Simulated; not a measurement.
The system is HgTe.

```
Hg Te
1.0
     2.99252   -3.46693    0.00000
     2.99252    3.46693    0.00000
     0.00000    0.00000    5.79816
Hg Te
2 2
Direct
  0.65695 0.34305 0.25000
  0.34305 0.65695 0.75000
  0.21519 0.78481 0.25000
  0.78481 0.21519 0.75000
```

Measurements of this composition are mostly on another form, of space group No. 216.

Base run:

```yaml
Program: an electronic-structure code
Functional: LDA
Potentials_or_basis: all-electron LAPW, scalar-relativistic
Cutoff: 197 eV
Density_cutoff: 790 eV
Basis_error_allowed: 0.002 eV/atom
k_mesh: 6 × 6 × 5
Occupations: fermi-dirac, width 0.05 eV
Spin: no spin polarisation
```

Its results: pressure -5.0 GPa; largest force 0.277 eV/Å.

Task: The run is repeated on the same cell with these changes: functional from LDA to r2SCAN. What comes out?

Result: Pressure -1.4 GPa; largest force 0.189 eV/Å.

Not every run made on this cell is shown here.

Of two timed runs behind this (inputs of 4 atoms), the shorter needed 37 s of wall time and the longer 44 s, on 2 threads of Intel Xeon Platinum 8259CL (Skylake/Cascade Lake). The hosts were shared with other jobs. The program was a development build.
